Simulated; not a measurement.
**Cu: other elements on the same sites**

Computed with DFT PBEsol, scalar-relativistic, plane waves, PAW. Run with 420 eV cutoff, 18×18×10 k-mesh, Gaussian smearing of 0.10 eV, no spin polarisation.

Reference structure (relaxed):

```cif
data_structure
_symmetry_space_group_name_H-M 'P6_3/mmc'
_symmetry_Int_Tables_number 194
_cell_length_a 2.5206
_cell_length_b 2.5206
_cell_length_c 4.1165
_cell_angle_alpha 90.000
_cell_angle_beta 90.000
_cell_angle_gamma 120.000
_cell_volume 22.65
loop_
_atom_site_label
_atom_site_type_symbol
_atom_site_symmetry_multiplicity
_atom_site_Wyckoff_symbol
_atom_site_fract_x
_atom_site_fract_y
_atom_site_fract_z
_atom_site_occupancy
Cu1 Cu 2 c 0.33333 0.66667 0.25000 1
```

Each substitution replaces an element on all its sites; cell and atoms are then relaxed within the symmetry of the start. The crystals needn't be the stable forms of their compositions. Mesh and smearing follow each crystal's size and gap, and collinear spin was kept, from parallel moments, in Co alone; the others ran without spin polarisation.

Energies of formation count from the elements' standard states in the same functional (gases as molecules, bromine and mercury as crystals, carbon as graphite, phosphorus as black phosphorus), at zero temperature and without zero-point motion.

Task: Rank these by volume per atom, smallest first.
A. Ca (Cu→Ca)
B. Cu (the start)
C. Ag (Cu→Ag)
D. Co (Cu→Co)
E. Cd (Cu→Cd)
F. Sr (Cu→Sr)
G. K (Cu→K)

Result: D (10.37 Å³), B (11.32 Å³), C (16.69 Å³), E (21.05 Å³), A (40.74 Å³), F (52.39 Å³), G (71.34 Å³).

Task: Rank them by formation energy in this structure, most negative first. Some lie within 10 meV/atom of each other, which is a tie at this accuracy.
A. K (Cu→K)
B. Ag (Cu→Ag)
C. Co (Cu→Co)
D. Cu (the start)
E. Ca (Cu→Ca)
F. Cd (Cu→Cd)
G. Sr (Cu→Sr)

Result: F (-0.004 eV/atom), A (-0.001 eV/atom), C (-0.001 eV/atom), E (0.004 eV/atom), G (0.005 eV/atom), B (0.010 eV/atom), D (0.011 eV/atom).

Cost: 14 of the runs behind this needed 0.71 to 43 s of wall time each (median 16 s), on 1 to 4 threads of Intel Xeon Platinum 8259CL (Skylake/Cascade Lake) or Intel Xeon Platinum 8488C (Sapphire Rapids), where recorded. Launch command of the longest: `dft run input.yaml --threads 1 --pin off --max-ram 2560MiB --backend cpu --events-out ev --progress --plain --runs-dir out`. Some hosts were shared, and the program was a development build.
